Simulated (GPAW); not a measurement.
Write an ASE script for GPAW 26.7.0 that does the following.

| Quantity | Value |
| --- | --- |
| Task | optical spectrum |
| Functional | AM05 |
| Potentials or basis | PAW data sets generated in the run's folder for this functional |
| Cutoff | 400 eV |
| Basis | pw |
| k mesh | 6 × 6 × 6 |
| Occupations | fermi-dirac, width 0.05 eV |
| Spin | no spin polarisation |
| Eta | 0.1 eV |
| Response ecut | 50 eV |
| Scissors | 0 eV |
| Kernel | RPA |
| Maxiter | 150 |
| Response k mesh | 14 × 14 × 14 |
| Domega0 | 0.05 eV |
| Omega2 | 10 eV |
| Response bands | 51 |
| Directions | ["x"] |
| Intraband | yes |

Crystal: In2Pt (Damiaoite).

```
Pt In
1.0
     0.00000    3.18200    3.18200
     3.18200    0.00000    3.18200
     3.18200    3.18200    0.00000
Pt In
1 2
Direct
  0.00000 0.00000 0.00000
  0.75000 0.75000 0.75000
  0.25000 0.25000 0.25000
```

The input as run:

run.py

```python
from ase import Atoms
from ase.dft.bandgap import bandgap
from ase.io import write
from gpaw import GPAW, PW, setup_paths
from gpaw.response.df import DielectricFunction

setup_paths.insert(0, '.')

atoms = Atoms(['Pt', 'In', 'In'],
              cell=[[0.0, 3.182, 3.182],
                    [3.182, 0.0, 3.182],
                    [3.182, 3.182, 0.0]],
              scaled_positions=[[0.0, 0.0, 0.0],
                                [0.75, 0.75, 0.75],
                                [0.25, 0.25, 0.25]],
              pbc=True)

calc = GPAW(mode=PW(400),
            xc='AM05',
            kpts={'size': (6, 6, 6), 'gamma': True},
            occupations={'name': 'fermi-dirac', 'width': 0.05},
            nbands=35,
            convergence={'density': 1e-06},
            maxiter=150,
            txt='gpaw.txt')
atoms.calc = calc
energy = atoms.get_potential_energy()
calc.write('gs.gpw')
write('result.traj', atoms)
print(f'Energy: {energy:.6f} eV')
print('Fermi level:', round(calc.get_fermi_level(), 4), 'eV')
print(f'Gap: {bandgap(calc)[0]:.4f} eV, direct: {bandgap(calc, direct=True)[0]:.4f} eV')

dense = calc.fixed_density(kpts={'size': (14, 14, 14), 'gamma': True},
                           nbands=57, convergence={'bands': 51, 'eigenstates': 1e-7},
                           update_fermi_level=True, txt='dense.txt')
dense.write('dense.gpw', mode='all')

df = DielectricFunction('dense.gpw', frequencies={'type': 'nonlinear', 'domega0': 0.05, 'omega2': 10},
                        eta=0.1, ecut=50, nbands=51, rate='eta', txt='df.txt')
for direction in ['x']:
    df.get_dielectric_function(xc='RPA', direction=direction, filename=f'df_{direction}.csv')
```

Potentials or basis: PAW data sets generated in the run's folder for this functional, pw.

The run is started by

```sh
$ gpaw-setup -f AM05 In Pt
$ OMP_NUM_THREADS=1 python run.py
```

It gave:

```yaml
Band_gap_on_the_k_mesh: none (metal or under the smearing width)
```

Caveat: the intraband term hangs on this k mesh; the long-wavelength limit can be off by several per cent where d states take part; independent-particle spectra lack excitons.

It took 3.7 min on 1 thread of Arm Neoverse V2 (shared host), peak memory 0.5 GiB.
